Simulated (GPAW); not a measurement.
Wanted: an ASE script for a GPAW 26.7.0 run.

```yaml
Task: relaxation of cell and atoms
Functional: revPBE
Potentials_or_basis: the program's PAW data sets (release 1.2.1) made for this functional
Cutoff: 600 eV
Basis: pw
k_mesh: 9 × 9 × 9
Occupations: fermi-dirac, width 0.05 eV
Spin: no spin polarisation
Maxiter: 150
Optimizer: LBFGS
Fmax: 0.05 eV/Å
Max_steps: 100
Convergence: density=1e-05 forces=0.0001
```

The structure of ScS lies in POSCAR:

```
ScS
1.0
    0.0000000000      2.5830000000      2.5830000000
    2.5830000000      0.0000000000      2.5830000000
    2.5830000000      2.5830000000      0.0000000000
Sc S
1 1
Direct
    0.5000000000      0.5000000000      0.5000000000
    0.0000000000      0.0000000000      0.0000000000
```

One way to write it, as run:

run.py

```python
from ase.filters import FrechetCellFilter
from ase.io import read, write
from ase.optimize import LBFGS
from gpaw import GPAW, PW

atoms = read('POSCAR')

calc = GPAW(mode=PW(600),
            xc='revPBE',
            kpts={'size': (9, 9, 9), 'gamma': True},
            occupations={'name': 'fermi-dirac', 'width': 0.05},
            nbands=19,
            convergence={'density': 1e-05, 'forces': 0.0001},
            maxiter=150,
            txt='gpaw.txt')
atoms.calc = calc
opt = LBFGS(FrechetCellFilter(atoms), trajectory='relax.traj', logfile='-')
done = opt.run(fmax=0.05, steps=100)
calc.write('gs.gpw')
write('result.traj', atoms)
print('Converged:', done)
print('Cell:', atoms.cell.cellpar().round(4))
print('Volume:', round(atoms.get_volume(), 4))
print(atoms.get_scaled_positions().round(5))
```

Potentials or basis: the program's PAW data sets (release 1.2.1) made for this functional, pw.

Launch:

```console
$ OMP_NUM_THREADS=1 python run.py
```

Results of the run:

```yaml
Relaxed_volume: 18.05 Å³/atom
Relaxed_cell: a = 3.709 Å, b = 3.709 Å, c = 3.709 Å, α = 60.00°, β = 60.00°, γ = 60.00°
Space_group_after_relaxing_to_0.05_Å: Fm-3m (No. 225)
Energy_gained_by_relaxing: 12.9 meV/atom
Ionic_steps: 3
Pressure_after_relaxing: 0.2 GPa
Band_gap_on_the_k_mesh: none (metal or under the smearing width)
```

Caveat: the real-space grid changes only in steps as the cell moves.

Run time: 51 s on 1 thread of Arm Neoverse V1, on a shared host, peak memory 0.19 GiB.
